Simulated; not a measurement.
# LaBi (Fm-3m): settings compared, part 2 of 2

The steps go on from the part before.

## (5) Relaxation of cell and atoms, r2SCAN

File input.yaml:

```yaml
crystal:
  lattice:
    - [0.0, 3.2825, 3.2825]
    - [3.2825, 0.0, 3.2825]
    - [3.2825, 3.2825, 0.0]
  atoms:
    - { symbol: Bi, position: [0.5, 0.5, 0.5] }
    - { symbol: La, position: [0.0, 0.0, 0.0] }
hamiltonian:
  xc: r2scan
  pseudopotentials: { kind: paw }
kpoints:
  mp_grid: { grid: [7, 7, 7] }
scf:
  occupations: { method: fermi_dirac, width: 0.05 }
output:
  forces: true
  stress: true
  eigenvalues: true
relax:
  f_tol: 0.01
  max_steps: 40
  cell: { stress_tol: 0.05 }
```

Potentials or basis: built-in PAW.

Run with:

```console
$ dft run input.yaml --threads 2 --pin off --max-ram 5632MiB --backend cpu --events-out ev --progress --plain --runs-dir out
```

The log of the run:

```text
Warning: RAYON_NUM_THREADS=2 ignored (pool sized by the plan → 2); use --threads N
Engine: dft, x86_64-unknown-linux-gnu
Pseudopotentials: kind: paw
Pseudopotential: Bi, paw, valence charge 15, recommended cutoff 500 eV (meta_gga), Bi.paw
Pseudopotential: La, paw, valence charge 11, recommended cutoff 500 eV (meta_gga), La.paw
Functional definition: r2SCAN
  parameter k0 = 0.174
  parameter k1 = 0.065
  parameter a1 = 4.9479
  exchange = r2scan_x(k0 = k0, k1 = k1, a1 = a1)
  correlation = r2scan_c
Crystal: 2 atoms, lattice volume = 70.737 Å³
Basis set: ecut = 500 eV, 1807 PW (Γ), exchange–correlation on 144×144×144 points (64 copies of the dense FFT grid, shifted against one another)
Bands: 17, of which v1, the nominal top of the filled ones, is band 13 counted from 1 (12 counted from 0)
Symmetry: 48 space group operations
Space group: Fm-3m (ITA 225), of the structure as read, at distance tolerance 4.1e-5 Å
k-points: 20 of 343
Non-local potential: Bi, projectors of the file, l = 0: 2, l = 1: 2, l = 2: 2, l = 3: 2
Non-local potential: La, projectors of the file, l = 0: 3, l = 1: 2, l = 2: 2, l = 3: 3
PAW form: soft (Blöchl's): semilocal exchange-correlation on the pseudo side does not see the compensation charge
PAW frozen core: Bi, regenerated for the run's functional (the file was generated under x = pbe(κ = 0.804, μ = 0.2195149727645171), c = pbe(β = 0.06672455060314922))
PAW frozen core: La, regenerated for the run's functional (the file was generated under x = pbe(κ = 0.804, μ = 0.2195149727645171), c = pbe(β = 0.06672455060314922))
PAW one-centre angular grid: Bi, 590 points (default); XC on 160 Gauss nodes
PAW one-centre angular grid: La, 974 points (default); XC on 160 Gauss nodes
Initial density: superposition of atomic densities (neutral atoms: chi_scale 0, normalization atom), corrected by the library's trained network
Initial wavefunctions: pseudopotential atomic-orbital guess
Functional: x = r2scan, c = r2scan; τ floored in thin density (d = 2e-4 eV/Å³)
SCF iter   1: F=—  HF=-18678.312857 eV  |F-HF|=—  |Δ(HF+E_count)|=         —  Δρ=8.36e-3  dr2=1.09e-1  dr2_τ=5.96e-3  ethr=1.77e-3  ⟨swp⟩=4.3  Hψ=1543  notcnv=0
preconditioner: auto → none  [insulator: Δε(μ)=0.258 eV  Ē_g=6.253 eV  σ=0.050 eV  W_gap=0.56  n_scr=14 (ndim 8)  ℏωp=12.5 eV  f_vac=0.000  D(μ)=0.23/eV (n_scr^D=0)  ε∞_Penn≈5.0]
[... 60 lines left out ...]
basis re-selected at this cell: Δ(F+E_penalty+E_count) = -5.789e-4 eV, ΔP = +0.003 GPa vs the last step (what re-selecting the basis moved, of the pressure what is left beyond the Pulay correction that the steps carried, after the strain that the cell walked since its last selection, with what the two solves' SCF thresholds leave and, on support functions, any second-order correction that the steps lacked; it is no measure of the basis error at this ecutwfc). This SCF's stress stands 7.67e-3 GPa from its target on what of the cell is left free (relax.cell.stress_tol is 5.00e-2 GPa) and its largest allowed force component is 1.72e-29 eV/Å (relax.f_tol is 1.00e-2 eV/Å): within both
SCF converged after 7 iterations
Free energy (F): -18678.355789 eV
Harris-Foulkes:  -18678.355789 eV  (|F-HF|=2.18e-11)
Internal energy: -18678.354106 eV  (E = F + TS)
E sigma→0 (E₀):  -18678.354948 eV
Entropy (-TS):   -0.001683 eV (-0.841 meV/atom)
Fermi energy:    9.768338 eV
--- Per-component energies (eV) ---
  E_band       = -171.516782
  E_kinetic    = 493.565451
  E_local      = -1984.414508  (includes V_loc(G=0)·N_el)
  E_nonlocal   = 652.707324
  E_hartree    = 661.544467
  E_xc         = -271.890447
  E_vxc        = -315.084841  (∫ρ·V_xc dr)
  E_paw        = -16127.629536  (= ΣΔE_a)
  E_vpaw       = -360.141746  (= ΣTr[D̂ρ^β])
  E_aug_tail   = -0.000244  (compensation charges beyond the density's cutoff)
  E_vtau       = 18.762968  (kinetic-family band-sum trace: ∫τ·v_τ [+ j·A + Jᵃ·Aᵃ] dr)
  E_ewald      = -2103.180673
  E_core_change = 0.944060  (= ΣΔE_core)
  E_smearing   = -0.001683  (= −TS)
  E_closure    = -0.000000  (closes the sum)
  Σ components = -18678.355789   (vs F -18678.355789, Δ=0.00e0)
--- Forces (eV/Å), atoms counted from 1 ---
  atom   1  Bi     0.00000000    -0.00000000     0.00000000
  atom   2  La    -0.00000000     0.00000000    -0.00000000
  max |Σ_I F_I| component: 3.33e-29 eV/Å
--- Stress (GPa, compression-positive) ---
        0.007670      -0.000000      -0.000000
       -0.000000       0.007670      -0.000000
       -0.000000      -0.000000       0.007670
  P = ⅓ Tr σ = 0.0077 GPa (0.077 kbar)
--- Band table (eV; the first three rows and the last of 20) ---
  k-point 0: bands = ["-24.3098", "-12.5611", "-12.5611", "-12.5103", "-12.5103", "-12.5103", "-7.5017", "-7.5017", "-7.5017", "-1.0565", "9.8949", "9.8949", "9.8949", "11.1476", "11.1476", "11.1476", "11.7073"]
  k-point 1: bands = ["-24.3071", "-12.5646", "-12.5646", "-12.5102", "-12.5092", "-12.5092", "-7.5600", "-7.4950", "-7.4950", "-0.8850", "8.8436", "9.2992", "9.2992", "11.1800", "11.3424", "11.3424", "11.8540"]
  k-point 2: bands = ["-24.3012", "-12.5725", "-12.5725", "-12.5101", "-12.5067", "-12.5067", "-7.6844", "-7.4798", "-7.4798", "-0.4801", "7.4136", "8.5000", "8.5000", "11.3131", "11.6695", "11.6695", "11.9547"]
  k-point 19: bands = ["-24.2932", "-12.5711", "-12.5540", "-12.5084", "-12.5055", "-12.4999", "-7.6446", "-7.6373", "-7.5433", "-0.3923", "7.6668", "8.1188", "8.3333", "11.3396", "11.6559", "11.8731", "11.8984"]
--- Relaxed structure (4 steps of the walk, 4 accepted, 1 SCFs on fresh bases) ---
  F+E_penalty+E_count = -18678.35578900 eV   max|allowed force component| = 1.721e-29 eV/Å   (the final SCF, on the basis selected at the relaxed cell)
  cell:  # Å, volume = 73.9072 Å³
    - [-1.2761912698590478e-34, 3.3308286269851513, 3.3308286269851513]
    - [3.3308286269851513, -2.4712554359543614e-33, 3.3308286269851513]
    - [3.3308286269851513, 3.3308286269851513, 4.073949364681321e-34]
  atoms:
    - { symbol: Bi, position: [0.5, 0.5, 0.5] }
    - { symbol: La, position: [2.6280460652722645e-35, -6.722908539131154e-36, -3.4836889702474784e-35] }
```

Run time: 4.1 s. Hardware: 2 threads of AMD EPYC 9R45 (Zen 5), shared host; peak memory 0.64 GiB.

Results:

```yaml
Free_energy: -18678.3558 eV
Relaxed_volume: 36.95 Å³/atom
Relaxed_cell: a = 4.711 Å, b = 4.711 Å, c = 4.711 Å, α = 60.00°, β = 60.00°, γ = 60.00°
Space_group_after_relaxing_to_0.05_Å: Fm-3m (No. 225)
Energy_gained_by_relaxing: 11.7 meV/atom
Ionic_steps: 5
Pressure_after_relaxing: 0.0 GPa
Band_gap_on_the_k_mesh: none (metal or under the smearing width)
```

The path:
```
step  energy change (eV)  largest force (eV/Å)  volume (Å³)
   1              0.0000                0.0000        70.74
   2             -0.0123                0.0000        76.14
   3             -0.0228                0.0000        74.07
   4             -0.0229                0.0000        73.91
   5             -0.0235                0.0000        73.91
```

Final structure:
```
Bi La
1.0
     0.00000    3.33083    3.33083
     3.33083    0.00000    3.33083
     3.33083    3.33083    0.00000
Bi La
1 1
Cartesian
  3.3308 3.3308 3.3308
  0.0000 0.0000 0.0000
```

Caveat: the magnetic or orbital state may not be the lowest; the plane-wave basis is chosen anew once the cell has moved, so the energies of steps on either side of that aren't comparable; spin-orbit coupling is left out, which moves the levels of the heavy elements; the PAW data sets come from PBE, with cores solved anew for the run's functional, which leaves a small shift of forces and pressure.

## (6) Summary

| level | cutoff (eV) | gap on the mesh (eV) | pressure (GPa) | relaxed volume (Å³/atom) |
| --- | --- | --- | --- | --- |
| RPBE | 420 | none | 0.0 | 38.07 |
| revPBE | 420 | none | 0.0 | 37.75 |
| BLYP | 420 | none | 0.0 | 39.16 |
| r2SCAN | 500 | none | 0.0 | 36.95 |

Alike in all rows: task relaxation of cell and atoms; potentials or basis built-in PAW; no spin polarisation; cell relaxed; k mesh 7 × 7 × 7; smearing fermi-dirac 0.05 eV.

Caveats: the plane-wave basis is chosen anew once the cell has moved, so the energies of steps on either side of that aren't comparable; spin-orbit coupling is left out, which moves the levels of the heavy elements; the PAW data sets come from PBE, with cores solved anew for the run's functional, which leaves a small shift of forces and pressure; the magnetic or orbital state may not be the lowest (some runs).

Absolute energies hang on the potentials; compare differences alone.
